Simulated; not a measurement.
# Ag3Au under changes of volume

One of the cells (17.370 Å³/atom); the others are scaled copies at fixed shape and fractional positions:

```xyz
4
Lattice="4.1111 0.0000 0.0000 0.0000 4.1111 0.0000 0.0000 0.0000 4.1111" Properties=species:S:1:pos:R:3 pbc="T T T"
Au    0.0000    0.0000    0.0000
Ag    2.0555    2.0555    0.0000
Ag    0.0000    2.0555    2.0555
Ag    2.0555    0.0000    2.0555
```

The cell comes from a database or a generator and needn't be the stable form of this composition.

```yaml
Program: an electronic-structure code
Functional: PBEsol
Potentials_or_basis: all-electron LAPW, scalar-relativistic
Cutoff: 240 eV (chosen from the basis error)
Basis_error_allowed: 0.001 eV/atom
k_mesh: 7 × 7 × 7
Occupations: fermi-dirac, width 0.05 eV
Spin: no spin polarisation
```

```csv
volume (Å³/atom),energy over the lowest point (meV/atom),pressure (GPa)
16.328,3.30,3.1
16.676,0.00,0.1
17.023,?,?
17.370,10.73,-4.7
17.718,23.17,-6.6
18.065,39.39,-8.2
18.413,58.82,-9.6
```

Q: What does the run at 17.023 Å³/atom give?

A: Energy over the lowest point 2.75 meV/atom; pressure -2.5 GPa.

Worked out: A Birch-Murnaghan fit of order 3 (a polynomial in V^(-2/3)) to the other rows has its minimum at 16.68 Å³/atom with B0 = V·E''(V) = 134 GPa and B' = 6.4. It gives 2.77 meV/atom at 17.023 Å³/atom, against the run's 2.75, and -dE/dV = -2.5 GPa, against -2.5.

Energies are extrapolated to zero smearing.

Cost: 7 timed runs behind this (PBEsol single point; inputs of 4 atoms) took 17 to 20 s of wall time each (median 18 s), on 2 threads of Arm Neoverse V1. Launch command: `dft run input.yaml --threads 2 --pin off --max-ram 8192MiB --backend cpu --events-out ev --progress --plain --runs-dir out`. The hosts were shared, and the program was a development build.
